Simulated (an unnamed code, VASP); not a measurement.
## Two plane-wave programs on Fe

File POSCAR:

```
Fe
1.0
    2.4153734936      0.0000000000      0.0000000000
    1.2012560615      2.3586740141      0.0000000000
    0.0072576999     -0.0001609533      4.2730867543
Fe
2
Direct
    0.8630046300      0.7705153400      0.7500009000
    0.1369953700      0.2294846600      0.2499990900
```

File INCAR.step1:

```
SYSTEM = Fe
ALGO     = Normal         ! electronic algorithm
EDIFF    = 1E-4           ! SCF threshold, eV
ENCUT    = 520            ! plane-wave cutoff, eV
GGA      = PE             ! functional
ISMEAR   = 0              ! smearing method
ISPIN    = 2              ! spin polarisation
LASPH    = .TRUE.         ! aspherical terms in the spheres
LCHARG   = .FALSE.        ! write CHGCAR
LMAXMIX  = 4              ! l up to which the mixer works
LREAL    = .FALSE.        ! projectors in reciprocal space
LWAVE    = .TRUE.         ! write WAVECAR
MAGMOM   = 4 4            ! initial moments
NBANDS   = 19             ! bands
NELM     = 150            ! most SCF steps
PREC     = Accurate       ! precision mode
SIGMA    = 0.1            ! smearing width, eV
```

INCAR.step2

```
SYSTEM = Fe
ALGO     = Normal         ! electronic algorithm
EDIFF    = 1E-6           ! SCF threshold, eV
ENCUT    = 520            ! plane-wave cutoff, eV
ISIF     = 2              ! what is computed and relaxed
ISMEAR   = 0              ! smearing method
ISPIN    = 2              ! spin polarisation
ISTART   = 1            
LASPH    = .TRUE.         ! aspherical terms in the spheres
LCHARG   = .FALSE.        ! write CHGCAR
LMAXMIX  = 4              ! l up to which the mixer works
LMIXTAU  = .TRUE.       
LORBIT   = 11             ! projections on sites
LREAL    = .FALSE.        ! projectors in reciprocal space
LWAVE    = .FALSE.        ! write WAVECAR
MAGMOM   = 4 4            ! initial moments
METAGGA  = R2SCAN         ! meta-GGA
NBANDS   = 19             ! bands
NELM     = 150            ! most SCF steps
PREC     = Accurate       ! precision mode
SIGMA    = 0.1            ! smearing width, eV
```

Contents of KPOINTS:

```
k-points
0
G
  8 8 4
  0 0 0
```

Input for the unnamed code:

```yaml
crystal:
  lattice:
    - [2.4153734936, 0.0, 0.0]
    - [1.2012560615, 2.3586740141, 0.0]
    - [0.0072576999, -0.0001609533, 4.2730867543]
  atoms:
    - { symbol: Fe, position: [0.86300463, 0.77051534, 0.7500009], spin: 4.0 }
    - { symbol: Fe, position: [0.13699537, 0.22948466, 0.24999909], spin: 4.0 }
basis:
  ecutwfc: 500
kpoints:
  mp_grid: { grid: [8, 8, 4] }
hamiltonian:
  xc: r2scan
scf:
  occupations: { method: gaussian, width: 0.1 }
  lower_state_search: "off"
output:
  forces: true
  stress: true
  eigenvalues: true
  populations: true
magnetization:
  spin_polarized: true
```

Alike in both runs: task single point; functional r2SCAN; k mesh 8 × 8 × 4; occupations gaussian, width 0.1 eV; collinear spin.

```csv
,VASP,unnamed code
version,VASP 6.6.1,unnamed code
potentials or method,"VASP PAW PBE potentials, release 64 (Fe)","scalar-relativistic, plane waves, PAW"
plane-wave cutoff (eV),520,500
valence electrons in the cell,16,32
```

```csv
,VASP,unnamed code,unnamed code less VASP
gap on the k mesh at the Fermi level (eV),none,none,-
pressure (GPa),-1.5,-1.3,+0.28
largest component of the traceless stress (GPa),1.83,1.84,+0.009
rms of the force components (eV/Å),0.017,0.017,-0.0007
net moment per atom (μB),2.75,2.76,+0.002
size of the moment on the site where the two differ most (μB),2.81,2.87,+0.058
```

Site moments also hang on the region over which each program counts them. Atom by atom the forces differ by 0.002 eV/Å (rms over components). A gap of «none» marks a metal or a gap that the smearing closes. With one functional, cell and mesh, what is left measures potentials, basis and numerics. The two sets of potentials don't hold the same shells in valence. The unnamed code warned: «stability_check_not_made».

Caveats: the k mesh is coarse (spacing up to 0.37 Å⁻¹), so the values aren't converged; the PAW data sets were made with another functional, which shifts forces and pressure a little (VASP).
